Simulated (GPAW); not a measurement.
Runs of GPAW 26.7.0 on MnO. The structure is cubic, space group Fm-3m (No. 225). The conventional cell has a = 4.448 Å, b = 4.448 Å, c = 4.448 Å, α = 90.00°, β = 90.00°, γ = 90.00°. Around Mn (site symmetry m-3m) lie 6 O at 2.22 Å. Around O (site symmetry m-3m) lie 6 Mn at 2.22 Å. The cell is a database's computed one.

```csv
task,level,potentials or basis,U,cell,k mesh,cutoff (eV),band path,band points,optimizer,fmax,max steps,gap on the mesh (eV),pressure (GPa),moment (μB)
band structure,PBEsol+U,"PAW data sets generated in the run's folder for this functional, pw",Mn d U = 1 eV,as given,10 × 10 × 10,800,"GXWKGLUWLK,UX",80,-,-,-,-,-0.4,4.93
relaxation of cell and atoms,PBEsol,"PAW data sets generated in the run's folder for this functional, pw",-,relaxed,9 × 9 × 9,800,-,-,BFGS,0.02 eV/Å,60,none,-0.1,4.60
band structure,PBEsol,"PAW data sets generated in the run's folder for this functional, pw",-,as given,10 × 10 × 10,800,"GXWKGLUWLK,UX",80,-,-,-,-,-5.9,4.72
band structure,PBEsol+U,"PAW data sets generated in the run's folder for this functional, pw",Mn d U = 8 eV,as given,10 × 10 × 10,800,"GXWKGLUWLK,UX",80,-,-,-,0.94,(b),5.00
band structure,PBEsol+U,"PAW data sets generated in the run's folder for this functional, pw",Mn d U = 6 eV,as given,10 × 10 × 10,800,"GXWKGLUWLK,UX",80,-,-,-,0.57,4.9,5.00
relaxation of cell and atoms,PBEsol,"PAW data sets generated in the run's folder for this functional, pw",-,relaxed to 5 GPa,9 × 9 × 9,800,-,-,BFGS,0.02 eV/Å,60,none,4.8,4.24
band structure,PBEsol+U,"PAW data sets generated in the run's folder for this functional, pw",Mn d U = 4 eV,as given,10 × 10 × 10,800,"GXWKGLUWLK,UX",80,-,-,-,-,(a),5.00
band structure,PBEsol+U,"PAW data sets generated in the run's folder for this functional, pw",Mn d U = 2 eV,as given,10 × 10 × 10,800,"GXWKGLUWLK,UX",80,-,-,-,-,1.9,5.00
relaxation of cell and atoms,PBEsol,"PAW data sets generated in the run's folder for this functional, pw",-,relaxed to 10 GPa,9 × 9 × 9,800,-,-,BFGS,0.02 eV/Å,60,none,10.1,4.16
magnons,LDA,"the program's PAW data sets (release 1.2.1) made for this functional, pw",-,as given,8 × 8 × 8,550,-,-,-,-,-,none,-,(c)
relaxation of cell and atoms,PBEsol,"PAW data sets generated in the run's folder for this functional, pw",-,relaxed to 20 GPa,9 × 9 × 9,800,-,-,BFGS,0.02 eV/Å,60,none,19.9,3.91
relaxation of cell and atoms,PBEsol,"PAW data sets generated in the run's folder for this functional, pw",-,relaxed to 2 GPa,9 × 9 × 9,800,-,-,BFGS,0.02 eV/Å,60,none,2.2,4.56
```

Alike in all rows: spin collinear, ferromagnetic start; smearing fermi-dirac 0.05 eV.

Task: Estimate the missing entries.

Result: (a) 3.5; (b) 6.1; (c) 4.61.

Caveats: a cell with one magnetic atom can't hold antiferromagnetic order, which such compounds often take; semilocal functionals often make such compounds metallic where correlation or magnetic order opens a gap, which also shifts bond lengths (some runs); each step starts from the last one's moments, so a moment once lost doesn't come back (some runs); the real-space grid changes only in steps as the cell moves (some runs); the number of bands moves the energies at small q by some ten meV (some runs); the exchange constants hang on this mesh and on the site radius (some runs); magnon energies are noisy on this mesh (some runs).

A gap of «none» marks a metal or a gap under the smearing width.

Time and hardware: 12 timed runs behind this (inputs of 2 atoms) needed 1.9 to 2.8 min of wall time each (median 2.2 min), on one thread of various AMD EPYC and Intel Xeon processors. For example: PBEsol band structure, 1.9 min; PBEsol+U band structure (5 runs), 1.9 to 2 min each; PBEsol cell relaxation (5 runs), 2.5 to 2.8 min each. This isn't a like-for-like benchmark. The hosts were shared with other jobs, which can slow a run.
